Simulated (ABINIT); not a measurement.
# HgSe (Fm-3m) in ABINIT: single point with PBE

Aim: the single point of HgSe with PBE.

All numbers are computed with ABINIT 10.8.3 (patched build); they aren't measurements. Logs are shortened: lines on timing, memory, paths and dates and some standing lists are left out, and cuts for length are marked. The log counts tension as positive stress, the text compression.

### 1 Starting point

It takes space group Fm-3m (No. 225, cubic). Conventional cell: a = 5.809 Å, b = 5.809 Å, c = 5.809 Å, α = 90.00°, β = 90.00°, γ = 90.00°. Hg (site symmetry m-3m) has 6 Se at 2.90 Å as nearest neighbours. Se (site symmetry m-3m) has 6 Hg at 2.90 Å as nearest neighbours.

Measurements of this composition are mostly on another form, of space group No. 216.

### 2 Single point, PBE

The input, run.abi:

```
# Pseudopotentials
pp_dirpath "./"
pseudos "Hg.upf, Se.upf"

# Structure
acell 3*1.0
rprim
     0.0000000000     5.4889211783     5.4889211783
     5.4889211783     0.0000000000     5.4889211783
     5.4889211783     5.4889211783     0.0000000000
ntypat 2
znucl 80 34
natom 2
typat 1 2
xred
     0.0000000000     0.0000000000     0.0000000000
     0.5000000000     0.5000000000     0.5000000000

# Plane-wave basis
ecut 40.0

# k points
kptopt 1
ngkpt 6 6 6
nshiftk 1
shiftk 0.0 0.0 0.0

# Exchange and correlation
ixc 11

# Bands and occupations
nband 22
occopt 3
tsmear 0.00183747

# SCF cycle
nstep 100
tolvrs 1.0e-10

# Output
iomode 3
prtwf 0
prtden 0
prteig 0
prtebands 0
enunit 1
```

Potentials or basis: PseudoDojo NC SR PBE v0.4.1 standard.

The run is started by

```sh
> mpirun --bind-to none -np 4 abinit run.abi > log 2>&1
```

run.abo:

```text
.Version 10.8.3 of ABINIT
 Symmetries : space group Fm -3 m (#225); Bravais cF (face-center cubic)
================================================================================
 Values of the parameters that define the memory need of the present run
     intxc =       0    ionmov =       0      iscf =       7    lmnmax =       7
     lnmax =       7     mgfft =      48  mpssoang =       4    mqgrid =    3001
     natom =       2  nloc_mem =       1    nspden =       1   nspinor =       1
    nsppol =       1      nsym =      48    n1xccc =    2501    ntypat =       2
    occopt =       3   xclevel =       2
       mpw =        4022          nfft =      110592          nkpt =          16
================================================================================
================================================================================

--------------------------------------------------------------------------------
------------- Echo of variables that govern the present computation ------------
--------------------------------------------------------------------------------
 -outvars: echo values of preprocessed input variables --------
            acell      1.0000000000E+00  1.0000000000E+00  1.0000000000E+00 Bohr
              amu      2.00590000E+02  7.89600000E+01
             ecut      4.00000000E+01 Hartree
           enunit           1
              ixc          11
         kptrlatt        6    0    0      0    6    0      0    0    6
          kptrlen      4.65750406E+01
            natom           2
            nband          22
            ngfft          48      48      48
             nkpt          16
            nstep         100
             nsym          48
           ntypat           2
           occopt           3
           prtden           0
        prtebands           0
           prteig           0
            prtwf           0
            rprim      0.0000000000E+00  5.4889211783E+00  5.4889211783E+00
                       5.4889211783E+00  0.0000000000E+00  5.4889211783E+00
                       5.4889211783E+00  5.4889211783E+00  0.0000000000E+00
          spgroup         225
           tolvrs      1.00000000E-10
           tsmear      1.83747000E-03 Hartree
            typat      1  2
           xangst      0.0000000000E+00  0.0000000000E+00  0.0000000000E+00
                       2.9046119980E+00  2.9046119980E+00  2.9046119980E+00
            xcart      0.0000000000E+00  0.0000000000E+00  0.0000000000E+00
                       5.4889211783E+00  5.4889211783E+00  5.4889211783E+00
             xred      0.0000000000E+00  0.0000000000E+00  0.0000000000E+00
                       5.0000000000E-01  5.0000000000E-01  5.0000000000E-01
            znucl       80.00000   34.00000

================================================================================

 chkinp: Checking input parameters for consistency.

================================================================================
== DATASET  1 ==================================================================

--- !DatasetInfo
iteration_state: {dtset: 1, }
dimensions: {natom: 2, nkpt: 16, mband: 22, nsppol: 1, nspinor: 1, nspden: 1, mpw: 4022, }
cutoff_energies: {ecut:  40.0, pawecutdg:  -1.0, }
electrons: {nelect:   3.60000000E+01, charge:   0.00000000E+00, occopt:   3.00000000E+00, tsmear:   1.83747000E-03, }
meta: {optdriver: 0, ionmov: 0, optcell: 0, iscf: 7, paral_kgb: 0, }
...

 Exchange-correlation functional for the present dataset will be:
  GGA: Perdew-Burke-Ernzerhof functional - ixc=11
  J.P.Perdew, K.Burke, M.Ernzerhof, PRL 77, 3865 (1996)

 Real(R)+Recip(G) space primitive vectors, cartesian coordinates (Bohr,Bohr^-1):
 R(1)=  0.0000000  5.4889212  5.4889212  G(1)= -0.0910926  0.0910926  0.0910926
 R(2)=  5.4889212  0.0000000  5.4889212  G(2)=  0.0910926 -0.0910926  0.0910926
 R(3)=  5.4889212  5.4889212  0.0000000  G(3)=  0.0910926  0.0910926 -0.0910926
 Unit cell volume ucvol=  3.3074324E+02 bohr^3
 Angles (23,13,12)=  6.00000000E+01  6.00000000E+01  6.00000000E+01 degrees

 getcut: wavevector=  0.0000  0.0000  0.0000  ngfft=  48  48  48
         ecut(hartree)=     40.000   => boxcut(ratio)=   2.17192

--- Pseudopotential description ------------------------------------------------
- pspini: atom type   1  psp file is ./Hg.upf
12 -101130 3 -1 1262                          pspcod,pspxc,lmax,lloc,mmax
     nproj     2     2     2     1

- pspini: atom type   2  psp file is ./Se.upf
12 -101130 2 -1 1214                          pspcod,pspxc,lmax,lloc,mmax
     nproj     2     2     2     0

   2.16028944E+03                                ecore*ucvol(ha*bohr**3)
--------------------------------------------------------------------------------

================================================================================

--- !BeginCycle
iteration_state: {dtset: 1, }
solver: {iscf: 7, nstep: 100, nline: 4, wfoptalg: 0, }
tolerances: {tolvrs: 1.00E-10, }
...

     iter   Etot(hartree)      deltaE(h)  residm     vres2
 ETOT  1  -287.53441789901    -2.875E+02 8.214E-01 2.069E+02
 ETOT  2  -287.85452254018    -3.201E-01 7.494E-03 5.692E+01
 ETOT  3  -287.85987927607    -5.357E-03 1.494E-03 8.846E-01
 ETOT  4  -287.85997966456    -1.004E-04 2.272E-03 5.417E-02
 ETOT  5  -287.85998356188    -3.897E-06 9.967E-04 6.213E-03
 ETOT  6  -287.85998384844    -2.866E-07 1.102E-03 3.887E-04
 ETOT  7  -287.85998387681    -2.837E-08 1.646E-03 3.572E-06
 ETOT  8  -287.85998387726    -4.536E-10 1.923E-03 5.023E-08
 ETOT  9  -287.85998387728    -1.080E-11 2.087E-03 3.975E-10
 ETOT 10  -287.85998387728    -3.581E-12 1.285E-03 8.837E-12

 At SCF step   10       vres2   =  8.84E-12 < tolvrs=  1.00E-10 =>converged.

 Cartesian components of stress tensor (hartree/bohr^3)
  sigma(1 1)=  2.84463580E-05  sigma(3 2)=  0.00000000E+00
  sigma(2 2)=  2.84463580E-05  sigma(3 1)=  0.00000000E+00
  sigma(3 3)=  2.84463580E-05  sigma(2 1)=  0.00000000E+00

--- !ResultsGS
iteration_state: {dtset: 1, }
comment   : Summary of ground state results
lattice_vectors:
- [  0.0000000,   5.4889212,   5.4889212, ]
- [  5.4889212,   0.0000000,   5.4889212, ]
- [  5.4889212,   5.4889212,   0.0000000, ]
lattice_lengths: [   7.76251,    7.76251,    7.76251, ]
lattice_angles: [ 60.000,  60.000,  60.000, ] # degrees, (23, 13, 12)
lattice_volume:   3.3074324E+02
convergence: {deltae: -3.581E-12, res2:  8.837E-12, residm:  1.285E-03, diffor: null, }
etotal    :  -2.87859984E+02
entropy   :   0.00000000E+00
fermie    :   2.20838865E-01
cartesian_stress_tensor: # hartree/bohr^3
- [  2.84463580E-05,   0.00000000E+00,   0.00000000E+00, ]
- [  0.00000000E+00,   2.84463580E-05,   0.00000000E+00, ]
- [  0.00000000E+00,   0.00000000E+00,   2.84463580E-05, ]
pressure_GPa:  -8.3692E-01
xred      :
- [  0.0000E+00,   0.0000E+00,   0.0000E+00, Hg]
- [  5.0000E-01,   5.0000E-01,   5.0000E-01, Se]
cartesian_forces: # hartree/bohr
- [ -0.00000000E+00,  -0.00000000E+00,  -0.00000000E+00, ]
- [ -0.00000000E+00,  -0.00000000E+00,  -0.00000000E+00, ]
force_length_stats: {min:   0.00000000E+00, max:   0.00000000E+00, mean:   0.00000000E+00, }
...

 Integrated electronic density in atomic spheres:
 ------------------------------------------------
 Atom  Sphere_radius  Integrated_density
    1        2.00000         16.46127788
    2        2.00000         13.11889582
================================================================================

 ----iterations are completed or convergence reached----

 Mean square residual over all n,k,spin=   39.868E-07; max=  12.853E-04
 reduced coordinates (array xred) for    2 atoms
       0.000000000000      0.000000000000      0.000000000000
       0.500000000000      0.500000000000      0.500000000000
 rms dE/dt=  0.0000E+00; max dE/dt=  0.0000E+00; dE/dt below (all hartree)
    1       0.000000000000      0.000000000000      0.000000000000
    2       0.000000000000      0.000000000000      0.000000000000

 cartesian coordinates (angstrom) at end:
    1      0.00000000000000     0.00000000000000     0.00000000000000
    2      2.90461199802868     2.90461199802868     2.90461199802868

 cartesian forces (hartree/bohr) at end:
    1     -0.00000000000000    -0.00000000000000    -0.00000000000000
    2     -0.00000000000000    -0.00000000000000    -0.00000000000000
 frms,max,avg= 0.0000000E+00 0.0000000E+00   0.000E+00  0.000E+00  0.000E+00 h/b

 cartesian forces (eV/Angstrom) at end:
    1     -0.00000000000000    -0.00000000000000    -0.00000000000000
    2     -0.00000000000000    -0.00000000000000    -0.00000000000000
 frms,max,avg= 0.0000000E+00 0.0000000E+00   0.000E+00  0.000E+00  0.000E+00 e/A
 length scales=  1.000000000000  1.000000000000  1.000000000000 bohr
              =  0.529177210544  0.529177210544  0.529177210544 angstroms
 Fermi (or HOMO) energy (eV) =   6.00933   Average Vxc (eV)= -10.71528
 Eigenvalues (   eV  ) for nkpt=  16  k points:
 kpt#   1, nband= 22, wtk=  0.00463, kpt=  0.0000  0.0000  0.0000 (reduced coord)
-108.40726  -56.72936  -56.72936  -56.72936  -41.44060  -41.44060  -41.44060  -41.43878
 -41.43878   -7.24180   -0.20924   -0.20924   -0.18507   -0.18507   -0.18507    4.64697
   5.03759    5.03759    5.03759   15.25009   15.25497   15.31367
 prteigrs : prtvol=0 or 1, do not print more k-points.

--- !EnergyTerms
iteration_state     : {dtset: 1, }
comment             : Components of total free energy in Hartree
kinetic             :  1.26006538686835E+02
hartree             :  7.56124454427586E+01
xc                  : -5.17877400127412E+01
Ewald energy        : -1.68753496660183E+02
psp_core            :  6.53162080965162E+00
local_psp           : -2.28493109422487E+02
non_local_psp       : -4.69756222583760E+01
internal            : -2.87859363414542E+02
'-kT*entropy'       : -6.20462737686968E-04
total_energy        : -2.87859983877279E+02
total_energy_eV     : -7.83306920604651E+03
band_energy         : -3.54654642756381E+01
...

 Cartesian components of stress tensor (hartree/bohr^3)
  sigma(1 1)=  2.84463580E-05  sigma(3 2)=  0.00000000E+00
  sigma(2 2)=  2.84463580E-05  sigma(3 1)=  0.00000000E+00
  sigma(3 3)=  2.84463580E-05  sigma(2 1)=  0.00000000E+00

-Cartesian components of stress tensor (GPa)         [Pressure= -8.3692E-01 GPa]
- sigma(1 1)=  8.36920748E-01  sigma(3 2)=  0.00000000E+00
- sigma(2 2)=  8.36920748E-01  sigma(3 1)=  0.00000000E+00
- sigma(3 3)=  8.36920748E-01  sigma(2 1)=  0.00000000E+00

== END DATASET(S) ==============================================================
================================================================================

 -outvars: echo values of variables after computation  --------
            acell      1.0000000000E+00  1.0000000000E+00  1.0000000000E+00 Bohr
           etotal     -2.8785998388E+02
            fcart     -0.0000000000E+00 -0.0000000000E+00 -0.0000000000E+00
                      -0.0000000000E+00 -0.0000000000E+00 -0.0000000000E+00
            rprim      0.0000000000E+00  5.4889211783E+00  5.4889211783E+00
                       5.4889211783E+00  0.0000000000E+00  5.4889211783E+00
                       5.4889211783E+00  5.4889211783E+00  0.0000000000E+00
           strten      2.8446358027E-05  2.8446358027E-05  2.8446358027E-05
                       0.0000000000E+00  0.0000000000E+00  0.0000000000E+00
           xangst      0.0000000000E+00  0.0000000000E+00  0.0000000000E+00
                       2.9046119980E+00  2.9046119980E+00  2.9046119980E+00
             xred      0.0000000000E+00  0.0000000000E+00  0.0000000000E+00
                       5.0000000000E-01  5.0000000000E-01  5.0000000000E-01
 Calculation completed.
```

Run time: 15 s. Hardware: 4 MPI ranks of Arm Neoverse V2, shared host; peak memory 0.36 GiB.

What came out:

| Quantity | Value |
| --- | --- |
| Free energy | -7833.0692 eV |
| Pressure | -0.8 GPa |
| Band gap on the k mesh | none (metal or under the smearing width) |
| Valence electrons inside the program's atomic spheres | Hg 16.46; Se 13.12 |
